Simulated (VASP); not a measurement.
# MoSe2 (P6_3/mmc) in VASP: further runs, part 2 of 2

VASP 6.6.1. Earlier steps stand in the parts before.

## 3. Relaxation of shape and atoms at fixed volume, PBE (a relaxed cell with its volume scaled by 1.02)

Input file INCAR:

```
  PREC = Accurate
  ENCUT = 300
  EDIFF = 1E-7
  ISMEAR = 0
  SIGMA = 0.03
  LREAL = F
  LASPH = T
  NELM = 80
  ALGO = Normal
  ISIF = 4
  LWAVE = F
  LCHARG = F
  GGA = PE
  IBRION = 2
  NSW = 40
  EDIFFG = -0.01
  KPAR = 2
```

Input file KPOINTS:

```
regular mesh
0
Gamma
  5 5 1
```

Input file POSCAR:

```
MoSe2                                   
1.0
    3.3384050538      0.0000000000      0.0000000000
   -1.6692025270      2.8911435848     -0.0000000000
   -0.0000000000     -0.0000000000     14.8117104492
  Mo              Se            
     2     4
Direct
     0.3333333332999970    0.6666666667000030    0.2500000000000000
     0.6666666667000030    0.3333333332999970    0.7500000000000000
     0.3333333332999970    0.6666666667000030    0.6365775026932494
     0.6666666667000030    0.3333333332999970    0.1365775026932494
     0.3333333332999970    0.6666666667000030    0.8634224973067506
     0.6666666667000030    0.3333333332999970    0.3634224973067507
```

Potentials or basis: VASP PAW PBE potentials, release 64 (Mo, Se).

On the command line:

```
cat potpaw_PBE.64/Mo/POTCAR potpaw_PBE.64/Se/POTCAR > POTCAR
mpirun -np 2 vasp_std > vasp.out
```

It took 44 s on 2 MPI ranks of Intel Xeon Platinum 8488C (Sapphire Rapids), shared host; peak memory 0.16 GiB.

The run converged. Its results:

```yaml
Free_energy: -39.9393 eV
Energy_gained_by_relaxing: 2.9 meV/atom
Ionic_steps: 6
Pressure_after_relaxing: 0.0 GPa
Largest_force_after_relaxing: 0.007 eV/Å
Band_gap_on_the_k_mesh: 1.47 eV, indirect (least direct gap 1.87 eV)
```

Forces on the atoms (eV/Å):
```
Mo   0.000  0.000  0.000
Mo   0.000  0.000  0.000
Se   0.000  0.000 -0.007
Se   0.000  0.000 -0.007
Se   0.000  0.000  0.007
Se   0.000  0.000  0.007
```

Step by step:
| step | energy change (eV) | largest force (eV/Å) | pressure (GPa) |
| --- | --- | --- | --- |
| 1 | 0.0000 | 0.2946 | -2.05 |
| 2 | -0.0093 | 0.0460 | -1.08 |
| 3 | -0.0094 | 0.0264 | -1.01 |
| 4 | -0.0143 | 0.0147 | -0.66 |
| 5 | -0.0176 | 0.0052 | -0.10 |
| 6 | -0.0176 | 0.0073 | -0.04 |

Final structure:
```xyz
6
Lattice="3.3176 0.0000 0.0000 -1.6588 2.8731 0.0000 0.0000 0.0000 14.9984" Properties=species:S:1:pos:R:3 pbc="T T T"
Mo    0.0000    1.9154    3.7496
Mo    1.6588    0.9577   11.2488
Se    0.0000    1.9154    9.5804
Se    1.6588    0.9577    2.0812
Se    0.0000    1.9154   12.9171
Se    1.6588    0.9577    5.4179
```

Levels at points of the mesh, in eV from the valence-band top:
```csv
k point,band 15,band 16,band 17,band 18,band 19,band 20,band 21,band 22
"(0.00, 0.00, 0.00)",-1.13,-1.13,-0.47,0.00,2.87,2.87,2.88,2.88
```

Caveat: the k mesh is coarse (spacing up to 0.43 Å⁻¹), so the values aren't converged; an odd mesh through Γ misses points on the zone boundary, where band edges often lie; this functional lacks dispersion, which binds the layers, so the pressure and a relaxed spacing across them are unreliable.

## 4. Relaxation of shape and atoms at fixed volume, PBE (a relaxed cell with its volume scaled by 1.04)

INCAR is that of step 3.

KPOINTS is that of step 3.

Edit POSCAR of step 3 so:

```diff
@@ -2,5 +2,5 @@
 1.0
-    3.3384050538      0.0000000000      0.0000000000
-   -1.6692025270      2.8911435848     -0.0000000000
-   -0.0000000000     -0.0000000000     14.8117104492
+    3.3600836162      0.0000000000      0.0000000000
+   -1.6800418081      2.9099177705     -0.0000000000
+   -0.0000000000     -0.0000000000     14.9078930822
   Mo              Se
```

On the command line:

```
cat potpaw_PBE.64/Mo/POTCAR potpaw_PBE.64/Se/POTCAR > POTCAR
mpirun -np 2 vasp_std > vasp.out
```

Run time: 67 s. Hardware: 2 MPI ranks of Intel Xeon Platinum 8488C (Sapphire Rapids), shared host; peak memory 0.16 GiB.

Results (log left out):

```
Free energy               : -39.9404 eV
Energy gained by relaxing : 11.4 meV/atom
Ionic steps               : 8
Pressure after relaxing   : -0.1 GPa
Band gap on the k mesh    : 1.53 eV, indirect (least direct gap 1.87 eV)
```

The path:
| step | energy change (eV) | largest force (eV/Å) | pressure (GPa) |
| --- | --- | --- | --- |
| 1 | 0.0000 | 0.5680 | -3.90 |
| 2 | -0.0354 | 0.1039 | -2.13 |
| 3 | -0.0358 | 0.0525 | -1.94 |
| 4 | -0.0549 | 0.0244 | -1.26 |
| 5 | -0.0682 | 0.0314 | 0.02 |
| 6 | -0.0682 | 0.0298 | -0.02 |
| 7 | -0.0682 | 0.0272 | -0.23 |
| 8 | -0.0683 | 0.0006 | -0.13 |

Final structure:
```xyz
6
Lattice="3.3186 0.0000 0.0000 -1.6593 2.8740 0.0000 0.0000 0.0000 15.2829" Properties=species:S:1:pos:R:3 pbc="T T T"
Mo    0.0000    1.9160    3.8207
Mo    1.6593    0.9580   11.4621
Se    0.0000    1.9160    9.7937
Se    1.6593    0.9580    2.1523
Se    0.0000    1.9160   13.1306
Se    1.6593    0.9580    5.4892
```

Levels at points of the mesh, in eV from the valence-band top:
| k point | band 16 | band 17 | band 18 | band 19 | band 20 | band 21 |
| --- | --- | --- | --- | --- | --- | --- |
| (0.00, 0.00, 0.00) | -1.11 | -0.42 | 0.00 | 2.90 | 2.90 | 2.91 |

Caveat: the k mesh is coarse (spacing up to 0.43 Å⁻¹), so the values aren't converged; an odd mesh through Γ misses points on the zone boundary, where band edges often lie; this functional lacks dispersion, which binds the layers, so the pressure and a relaxed spacing across them are unreliable.

## 5. Relaxation of shape and atoms at fixed volume, PBE (a relaxed cell with its volume scaled by 1.06)

INCAR is that of step 4.

KPOINTS is that of step 4.

Edit POSCAR of step 4 so:

```diff
@@ -2,5 +2,5 @@
 1.0
-    3.3600836162      0.0000000000      0.0000000000
-   -1.6800418081      2.9099177705     -0.0000000000
-   -0.0000000000     -0.0000000000     14.9078930822
+    3.3814859997      0.0000000000      0.0000000000
+   -1.6907429999      2.9284527783     -0.0000000000
+   -0.0000000000     -0.0000000000     15.0028503754
   Mo              Se
```

On the command line:

```
cat potpaw_PBE.64/Mo/POTCAR potpaw_PBE.64/Se/POTCAR > POTCAR
mpirun -np 2 vasp_std > vasp.out
```

It took 79 s on 2 MPI ranks of Intel Xeon Platinum 8488C (Sapphire Rapids), shared host; peak memory 0.16 GiB.

It converged, with:

```yaml
Free_energy: -39.9406 eV
Energy_gained_by_relaxing: 24.8 meV/atom
Ionic_steps: 8
Pressure_after_relaxing: -0.1 GPa
Band_gap_on_the_k_mesh: 1.58 eV, indirect (least direct gap 1.88 eV)
```

The path:
```csv
step,energy change (eV),largest force (eV/Å),pressure (GPa)
1,0.0000,0.8193,-5.55
2,-0.0757,0.1710,-3.14
3,-0.0768,0.0789,-2.80
4,-0.1184,0.0309,-1.81
5,-0.1482,0.0731,0.15
6,-0.1482,0.0699,0.09
7,-0.1484,0.0600,-0.36
8,-0.1488,0.0012,-0.15
```

Final structure:
```
Mo Se
1.0
     3.31875    0.00000    0.00000
    -1.65937    2.87412    0.00000
     0.00000    0.00000   15.57546
Mo Se
2 4
Direct
  0.33333 0.66667 0.25000
  0.66667 0.33333 0.75000
  0.33333 0.66667 0.64288
  0.66667 0.33333 0.14288
  0.33333 0.66667 0.85712
  0.66667 0.33333 0.35712
```

Levels at points of the mesh, in eV from the valence-band top:
| k point | band 16 | band 17 | band 18 | band 19 | band 20 | band 21 |
| --- | --- | --- | --- | --- | --- | --- |
| (0.00, 0.00, 0.00) | -1.08 | -0.37 | 0.00 | 2.93 | 2.93 | 2.93 |

Caveat: the k mesh is coarse (spacing up to 0.43 Å⁻¹), so the values aren't converged; an odd mesh through Γ misses points on the zone boundary, where band edges often lie; this functional lacks dispersion, which binds the layers, so the pressure and a relaxed spacing across them are unreliable.

## 6. Summary

| cell | gap on the mesh (eV) | pressure (GPa) |
| --- | --- | --- |
| atoms relaxed at fixed volume | 1.41 | 0.0 |
| atoms relaxed at fixed volume from: a relaxed cell with its volume scaled by 1.02 | 1.47 | 0.0 |
| atoms relaxed at fixed volume from: a relaxed cell with its volume scaled by 1.04 | 1.53 | -0.1 |
| atoms relaxed at fixed volume from: a relaxed cell with its volume scaled by 1.06 | 1.58 | -0.1 |

Alike in all rows: task relaxation of shape and atoms at fixed volume; level PBE; potentials or basis VASP PAW PBE potentials, release 64 (Mo, Se); no spin polarisation; k mesh 5 × 5 × 1; cutoff (eV) 300; smearing gaussian 0.03 eV; the mesh is coarse, so values aren't converged.

Caveats: all runs use coarse meshes; an odd mesh through Γ misses points on the zone boundary, where band edges often lie; this functional lacks dispersion, which binds the layers, so the pressure and a relaxed spacing across them are unreliable; the relaxation stopped at its first step, so nothing moved (some runs).

Total energies depend on the potentials used, so only differences within one code and one set of settings carry meaning.
